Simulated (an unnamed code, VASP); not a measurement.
Given: the input of a run of VASP 6.6.1 on K2S.

Contents of POSCAR:

```
K2S
1.0
    0.0000000000      3.7069394613      3.7069394613
    3.7069394613      0.0000000000      3.7069394613
    3.7069394613      3.7069394613      0.0000000000
K S
2 1
Direct
    0.2500000000      0.2500000000      0.2500000000
    0.7500000000      0.7500000000      0.7500000000
    0.0000000000      0.0000000000      0.0000000000
```

The input INCAR.step1:

```
ALGO = Normal
EDIFF = 1E-5
ENCUT = 520
GGA = PE
ISIF = 2
ISMEAR = -1
LASPH = True
LCHARG = False
LREAL = False
LWAVE = True
NELM = 60
PREC = Accurate
SIGMA = 0.05
```

File INCAR.step2:

```
AEXX = 0.25
ALGO = Normal
EDIFF = 1E-7
ENCUT = 520
GGA = PE
HFSCREEN = 0.6
ISIF = 2
ISMEAR = -1
ISTART = 1
LASPH = True
LCHARG = False
LHFCALC = True
LREAL = False
LWAVE = False
NELM = 60
PREC = Accurate
PRECFOCK = Fast
SIGMA = 0.05
```

The input KPOINTS:

```
k-points
0
Gamma
  3 3 3
```

Potentials or basis: VASP PAW PBE potentials, release 64 (K_sv, S).

The run is started by

```bash
$ cat potpaw_PBE.64/K_sv/POTCAR potpaw_PBE.64/S/POTCAR > POTCAR
$ cp INCAR.step1 INCAR
$ mpirun -np 1 vasp_std > vasp.out
$ cp INCAR.step2 INCAR
$ mpirun -np 1 vasp_std > vasp.out
```

Problem. Translate it to the unnamed code. Potentials there: unnamed-code PAW.

Solution. As run (the cutoff follows the program's own potentials):

Contents of input.yaml:

```yaml
crystal:
  lattice:
    - [0.0, 3.7069394613, 3.7069394613]
    - [3.7069394613, 0.0, 3.7069394613]
    - [3.7069394613, 3.7069394613, 0.0]
  atoms:
    - { symbol: K, position: [0.25, 0.25, 0.25] }
    - { symbol: K, position: [0.75, 0.75, 0.75] }
    - { symbol: S, position: [0.0, 0.0, 0.0] }
hamiltonian:
  xc: { exchange: pbe, correlation: pbe, exx: { coeff: 0.25, omega: 0.6 } }
  pseudopotentials: { kind: paw }
kpoints:
  mp_grid: { grid: [3, 3, 3] }
scf:
  occupations: { method: fermi_dirac, width: 0.05 }
output:
  forces: true
  stress: true
  eigenvalues: true
```

Potentials or basis: unnamed-code PAW.

Command:

```console
$ dft run input.yaml --threads 2 --pin off --max-ram 5632MiB --backend cpu --events-out ev --progress --plain --runs-dir out
```

Both were run:

|  | VASP | unnamed code | unnamed code less VASP |
| --- | --- | --- | --- |
| gap on the k mesh at the Fermi level (eV) | 2.73 | 2.73 | +0.001 |
| least direct gap on the mesh (eV) | 2.89 | 2.89 | +0.004 |
| pressure (GPa) | 0.2 | 0.2 | -0.04 |

Caveats: the k mesh is coarse (spacing up to 0.49 Å⁻¹), so the values aren't converged, least of all with exact exchange; the PAW data sets were made with another functional, which shifts forces and pressure a little (VASP); an odd mesh through Γ misses points on the zone boundary, where band edges often lie (VASP); odd divisions of the mesh miss points on the zone boundary, where band edges often lie, so the gap on the mesh can be too wide (unnamed code); the PAW data sets come from PBE, with cores solved anew for the run's functional, which leaves a small shift of forces and pressure (unnamed code); the thresholds are loose for stress (unnamed code).

How long it took:

- unnamed code: 6.4 s of wall time on 1 NVIDIA H100 GPU, with 2 threads of an AMD EPYC 7R13 (Zen 3).

Each run was timed once on a shared host, so it is rough. A run may also have computed things that aren't shown. The unnamed code was a development build. These times show the scale of the cost.
